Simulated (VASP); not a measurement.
Runs of VASP 6.6.1 on Re2C. It takes space group P6_3/mmc (No. 194, hexagonal). The conventional cell has a = 2.856 Å, b = 2.856 Å, c = 9.863 Å, α = 90.00°, β = 90.00°, γ = 120.00°. Re (site symmetry 3m) is surrounded by 3 C at 2.16 Å. C (site symmetry -6m2) has 6 Re at 2.16 Å as nearest neighbours. The cell is a database's computed one.

```tsv
task	level	cell	cutoff (eV)	smearing	gap on the mesh (eV)	pressure (GPa)	relaxed volume (Å³/atom)
relaxation of cell and atoms	BLYP+D4	relaxed	600	fermi-dirac 0.05 eV	none	0.0	(a)
single point	PBE	as given	520	gaussian 0.014 eV	none	3.4	-
relaxation of cell and atoms	BLYP+D3	relaxed	600	fermi-dirac 0.05 eV	none	0.0	11.83
relaxation of cell and atoms	BLYP+D3(BJ)	relaxed	600	fermi-dirac 0.05 eV	none	0.1	11.71
```

Alike in all rows: potentials or basis VASP PAW PBE potentials, release 64 (Re, C); no spin polarisation; k mesh 11 × 11 × 3.

Problem. Fill in the values left out.

Solution. (a) 11.79.

Caveats: the PAW data sets were made with another functional, which shifts forces and pressure a little (some runs); pairwise dispersion overbinds metals, which lowers pressure and volume (some runs).

A k mesh can miss the band edges, and the runs leave out spin-orbit coupling on Re.

A gap of «none» marks a metal or a gap under the smearing width.

Wall-clock times with 6 atoms in the input: PBE single point, 2.4 min; BLYP+D3(BJ) cell relaxation, 6.2 min; BLYP+D3 cell relaxation, 7.1 min; BLYP+D4 cell relaxation, 7.3 min. They ran on one MPI rank of Intel Xeon Platinum 8259CL (Skylake/Cascade Lake). Launch command: `mpirun -np 1 vasp_std > vasp.out`. This isn't a like-for-like benchmark. The hosts were shared with other jobs.
